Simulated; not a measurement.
**How the vibrations of BN change with volume**

The calculation used an electronic-structure code, DFT PBEsol, scalar-relativistic, plane waves, PAW. Settings: 420 eV plane-wave cutoff, Γ-centred 12×12×12 mesh, fixed occupations. No spin polarisation. Phonons by linear response, acoustic sum rule imposed.

Relaxed structure:
```xyz
2
Lattice="1.2521 0.7229 3.4949 -1.2521 0.7229 3.4949 0.0000 -1.4458 3.4949" Properties=species:S:1:pos:R:3 pbc="T T T"
B     0.0000    0.0000   10.4808
N     0.0000    0.0000    3.4895
```

The crystal is built of layers and no dispersion correction was added, so the binding between them is poorly described, and with it their spacing and whatever depends on it.

Cells at 0.98 and 1.02 times the equilibrium volume were relaxed in shape and atoms as far as symmetry leaves them free; γ = −d ln ν / d ln V, modes matched by rank.

Q: Give the optical frequencies at Γ without the LO field (cm⁻¹) at the three volumes and the mode Grüneisen parameters.

A:
```tsv
0.98 V	V	1.02 V	γ	degeneracy
753	756	759	-0.21	1
1364	1363	1362	0.04	2
```

Q: What pressures hold the two strained cells, and what bulk modulus follows?

A: 0.23 GPa at 0.98 V and -0.15 GPa at 1.02 V, so B = −dP/d ln V ≈ 10 GPa.

Q: How does the gap respond?

A: It is 4.21, 4.25 and 4.29 eV at 0.98, 1 and 1.02 V: dE_g/d ln V = 1.8 eV.

Q: And the dielectric constants (a third of the trace)?

A: ε∞: 4.00, 3.93, 3.86; ε0: 5.2, 5.1, 5.0, in order of rising volume.

This form isn't the usual stable structure of the compound.

Wall-clock times, where recorded: PBEsol cell relaxation (2 atoms), 9.2 s on one thread of AMD EPYC 9R45 (Zen 5); PBEsol fixed-volume relaxation (2 runs, 2 atoms), 27 to 28 s each on one thread of Arm Neoverse V1; PBEsol phonon run (3 runs), 63 to 64 s each on one thread of Arm Neoverse V1. The times give a sense of scale, and aren't a controlled comparison. The hosts were shared, and the program was a development build.
